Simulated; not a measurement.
MgSe (P6_3mc) from a database of computed structures, relaxed with r2SCAN in a PAW code. It is hexagonal, P6_3mc (No. 186); a = 4.223 Å, c = 6.813 Å in the conventional setting, 26.30 Å³ an atom. Mg has 4 Se at 2.57–2.58 Å; Se has 4 Mg at 2.57–2.58 Å.

The axes x, y and z are those of this cell:
```
CELL_PARAMETERS angstrom
4.22269 0.00000 0.00000
-2.11134 3.65696 0.00000
0.00000 0.00000 6.81254
ATOMIC_POSITIONS crystal
Mg 0.66667 0.33333 0.49810
Mg 0.33333 0.66667 0.99810
Se 0.66667 0.33333 0.87690
Se 0.33333 0.66667 0.37690
```

Unstrained: With PBE the gap is 2.661 eV and direct, at Γ. With r2SCAN the gap is 3.352 eV and direct, at Γ. HSE06 gives a direct gap of 3.635 eV at Γ. Meshes: PBE 12×12×4, r2SCAN 12×12×4, HSE06 6×6×4. Strains are changes of length per length. After each strain the atoms were relaxed again with r2SCAN within the symmetry that the strain leaves, so tilts or polar shifts that break it weren't tested; points keep the names that they have in the unstrained zone. (Simulation; spin polarisation is off.)

Task: Apply isotropic -2.16 % on every length. How far does the gap move, against the unstrained cell?

Result: PBE: the gap goes from 2.661 to 2.952 eV (+0.291 eV). r2SCAN: the gap goes from 3.352 to 3.666 eV (+0.314 eV). HSE06: the gap goes from 3.635 to 3.952 eV (+0.317 eV). The r2SCAN energy rises by 18.2 meV an atom.

Task: Estimate what biaxial +4.86 % in x and y, z held does to the gap.

Result: PBE: the gap goes from 2.661 to 2.121 eV (-0.540 eV). r2SCAN: the gap goes from 3.352 to 2.777 eV (-0.575 eV). HSE06: the gap goes from 3.635 to 3.052 eV (-0.583 eV). The r2SCAN energy rises by 40.8 meV an atom.

The runs are scalar-relativistic, without spin-orbit coupling.

The meshes of the hybrids are coarse, so their gaps aren't converged to the digits shown.

Wall time of the runs with 4 atoms in the input: PBE single point (3 runs), 2.8 to 8.9 s each; r2SCAN single point (3 runs), 5.3 to 24 s each; HSE06 single point (3 runs), 53 s to 2.6 min each. They ran on 4 threads of Arm Neoverse N1 or Intel Xeon 6975P-C (Granite Rapids). Launch command of the longest: `dft run input.yaml --threads 4 --pin off --max-ram 3686MiB --backend cpu --events-out ev --progress --plain --runs-dir out`. This isn't a like-for-like benchmark. The hosts were shared with other jobs. The program was a development build.
